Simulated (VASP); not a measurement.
Write the native input for VASP 6.6.1 that does the following.

```
Task                   : band structure
Functional             : PW91
Potentials or basis    : VASP PAW PBE potentials, release 64 (Mg, O)
Cutoff                 : 520 eV
k mesh                 : 6 × 6 × 6
Occupations            : fermi-dirac, width 0.05 eV
Spin                   : no spin polarisation
Further INCAR settings : ALGO = Fast; EDIFF = 1e-07
```

MgO2:

```
Mg O
1.0
     4.82861    0.00000    0.00000
     0.00000    4.82861    0.00000
     0.00000    0.00000    4.82861
Mg O
4 8
Direct
  0.00000 0.00000 0.00000
  0.50000 0.00000 0.50000
  0.50000 0.50000 0.00000
  0.00000 0.50000 0.50000
  0.58942 0.91058 0.08942
  0.91058 0.08942 0.58942
  0.08942 0.58942 0.91058
  0.41058 0.41058 0.41058
  0.58942 0.58942 0.58942
  0.91058 0.41058 0.08942
  0.08942 0.91058 0.41058
  0.41058 0.08942 0.91058
```

The cell is a database's computed one.

One way to write it, as run:

POSCAR

```
MgO2
1.0
    4.8286124700      0.0000000000      0.0000000000
    0.0000000000      4.8286124700      0.0000000000
    0.0000000000      0.0000000000      4.8286124700
Mg O
4 8
Direct
    0.0000000000      0.0000000000      0.0000000000
    0.5000000000      0.0000000000      0.5000000000
    0.5000000000      0.5000000000      0.0000000000
    0.0000000000      0.5000000000      0.5000000000
    0.5894244400      0.9105755600      0.0894244400
    0.9105755600      0.0894244400      0.5894244400
    0.0894244400      0.5894244400      0.9105755600
    0.4105755600      0.4105755600      0.4105755600
    0.5894244400      0.5894244400      0.5894244400
    0.9105755600      0.4105755600      0.0894244400
    0.0894244400      0.9105755600      0.4105755600
    0.4105755600      0.0894244400      0.9105755600
```

INCAR.step1

```
SYSTEM = MgO2
PREC = Accurate
ENCUT = 520
EDIFF = 1E-7
ISMEAR = -1
SIGMA = 0.05
LREAL = .False.
LASPH = .True.
NELM = 80
ALGO = Fast
ISIF = 2
LWAVE = .False.
LCHARG = .True.
GGA = 91
```

KPOINTS.step1

```
Automatic mesh
0
Gamma
  6 6 6
  0 0 0
```

INCAR.step2

```
SYSTEM = MgO2
PREC = Accurate
ENCUT = 520
EDIFF = 1E-7
ISMEAR = 0
SIGMA = 0.05
LREAL = .False.
LASPH = .True.
NELM = 80
ALGO = Fast
ISIF = 2
LWAVE = .False.
LCHARG = .False.
GGA = 91
ICHARG = 11
```

KPOINTS.step2

```
path GXMGRX,MR
15
line-mode
reciprocal
 0.0000000000  0.0000000000  0.0000000000  G
 0.0000000000  0.5000000000  0.0000000000  X

 0.0000000000  0.5000000000  0.0000000000  X
 0.5000000000  0.5000000000  0.0000000000  M

 0.5000000000  0.5000000000  0.0000000000  M
 0.0000000000  0.0000000000  0.0000000000  G

 0.0000000000  0.0000000000  0.0000000000  G
 0.5000000000  0.5000000000  0.5000000000  R

 0.5000000000  0.5000000000  0.5000000000  R
 0.0000000000  0.5000000000  0.0000000000  X

 0.5000000000  0.5000000000  0.0000000000  M
 0.5000000000  0.5000000000  0.5000000000  R
```

Potentials or basis: VASP PAW PBE potentials, release 64 (Mg, O).

Command:

```console
$ cat potpaw_PBE.64/Mg/POTCAR potpaw_PBE.64/O/POTCAR > POTCAR
$ cp INCAR.step1 INCAR
$ cp KPOINTS.step1 KPOINTS
$ mpirun -np 1 vasp_std > vasp.out
$ cp INCAR.step2 INCAR
$ cp KPOINTS.step2 KPOINTS
$ mpirun -np 1 vasp_std > vasp.out
```

It gave:

| Quantity | Value |
| --- | --- |
| Band gap on the k mesh | 3.96 eV, indirect (least direct gap 4.09 eV) |
| Band gap along the path | 3.95 eV, indirect (least direct gap 4.07 eV) |

Caveat: the log is that of the step along the path at fixed density, whose energy, stress, charges and moments have no meaning.

It took 7.7 min on 1 thread of AMD EPYC 7R43 64-Core Processor (Zen 3), with other jobs on the host, peak memory 0.33 GiB.
